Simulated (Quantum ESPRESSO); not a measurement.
CuPd (Skaergaardite):

```xyz
2
Lattice="2.9880 0.0000 0.0000 0.0000 2.9880 0.0000 0.0000 0.0000 2.9880" Properties=species:S:1:pos:R:3 pbc="T T T"
Pd    1.4940    1.4940    1.4940
Cu    0.0000    0.0000    0.0000
```

| Quantity | Value |
| --- | --- |
| Program | Quantum ESPRESSO 7.5 |
| Task | single point |
| Functional | PBE |
| Potentials or basis | SSSP 1.3 efficiency PBE |
| Cutoff | 816 eV |
| Density cutoff | 5987 eV |
| k mesh | 9 × 9 × 9 |
| Occupations | fermi-dirac, width 0.05 eV |
| Spin | no spin polarisation |

On this cell: pressure 4.3 GPa; largest force zero by symmetry; band gap on the k mesh none (metal or under the smearing width).

The same run follows on a disturbed copy (atoms moved at random, drawn with an rms of 0.05 Å):

```
Pd Cu
1.0
     2.98800    0.00000    0.00000
     0.00000    2.98800    0.00000
     0.00000    0.00000    2.98800
Pd Cu
1 1
Direct
  0.49951 0.48933 0.50695
  0.98603 0.98765 0.99459
```

Q: What changes?

A: The energy (extrapolated to zero smearing) moves by +5.2 meV/atom; pressure 4.6 GPa; largest force 0.383 eV/Å; band gap on the k mesh none (metal or under the smearing width).

Forces in eV/Å, atoms in the order of the input:
```
Pd  -0.281 -0.035 -0.258
Cu   0.281  0.035  0.258
```

Stress tensor (GPa, compression positive):
```
4.51 0.03 0.22
0.03 4.66 0.03
0.22 0.03 4.53
```

Timing: of two timed runs behind this (PBE single point; inputs of 2 atoms), the shorter needed 26 s of wall time and the longer 2.9 min, on one thread of Arm Neoverse V1. Launch command of the longer: `OMP_NUM_THREADS=1 pw.x -in pw.in > pw.out`. The hosts were shared with other jobs, which can slow a run.
